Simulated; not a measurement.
**One structure, 3 elements: Al2Pt, Ga2Pt, In2Pt**

Plane-wave DFT with scalar-relativistic PAW potentials, cutoff 420 eV, Γ-centred meshes chosen by cell and gap, Gaussian smearing with energies taken to zero width. Every cell was relaxed (cell and atoms) in a run of its own, within the symmetry of its start. Functional: PBEsol.

All members share space group Fm-3m and the same sites; only the element on one set of sites changes (Al, Ga, In). Members needn't be the stable form of their composition. Energies over the elements, where given, are against the elements' standard states in the same functional (H₂, N₂, O₂ and halogens uncorrected, Hg as a solid). The first member:

Space group Fm-3m (No. 225). a = 5.897 Å, b = 5.897 Å, c = 5.897 Å, α = 90.00°, β = 90.00°, γ = 90.00°
```json
{"atom": "Al", "site": "8c", "symmetry": "-43m", "x": "0.2500", "y": "0.7500", "z": "0.7500"}
{"atom": "Pt", "site": "4a", "symmetry": "m-3m", "x": "0.0000", "y": "0.0000", "z": "0.0000"}
```

| compound | V (Å³/atom) | a (Å) | energy over elements (eV/atom) |
| --- | --- | --- | --- |
| Al2Pt | 17.08 | 5.897 | -0.864 |
| In2Pt | 21.56 | 6.372 | -0.482 |

Problem. Predict the member with Ga.

Solution. V (Å³/atom) 17.28, a (Å) 5.919, energy over elements (eV/atom) -0.578. Interpolating linearly in period between Al and In would give 19.32 Å³/atom (11.8 % too large), with -0.673 eV/atom over the elements. Over the whole series the volume grows at each step down the group; all are metallic on the mesh; binding against the elements weakens. Ga is hardly larger than Al here (17.28 against 17.08 Å³/atom), as one expects from the filled 3d shell's poor screening.

Spin-orbit coupling is left out, which matters for the bands of heavy elements.

Timing: 7 timed runs behind this needed 0.42 to 41 s of wall time each (median 10 s), on 1 to 4 threads of Arm Neoverse V1 or Arm Neoverse V2 (where recorded). Some hosts were shared with other jobs. The program was a development build.
